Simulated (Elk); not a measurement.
# Bi: equation of state with LDA

Crystal: Bi.

```xyz
1
Lattice="-1.9814 1.9814 1.9814 1.9814 -1.9814 1.9814 1.9814 1.9814 -1.9814" Properties=species:S:1:pos:R:3 pbc="T T T"
Bi    0.0000    0.0000    0.0000
```

This isn't the form of Bi at room conditions, which is rhombohedral.

```
Program             : Elk 11.2.3 (patched build)
Task                : equation of state
Functional          : LDA
Potentials or basis : APW+lo converged
rgkmax              : 10
k mesh              : 9 × 9 × 9
Occupations         : fermi-dirac, width 0.05 eV
Spin                : no spin polarisation
```

```yaml
Equilibrium_volume: 29.40 Å³/atom
Bulk_modulus: 65 GPa
Pressure_derivative_of_the_bulk_modulus: 4.8
```

Energy against volume, from the lowest point:
| volume (Å³/atom) | energy (meV/atom) |
| --- | --- |
| 29.250 | 0.00 |
| 29.872 | 1.32 |
| 30.495 | 7.53 |
| 31.117 | 17.98 |
| 31.739 | 32.39 |
| 32.362 | 50.08 |
| 32.984 | 70.76 |

All runs of the series together: 91 s on 2 threads of Arm Neoverse V1, on a shared host.
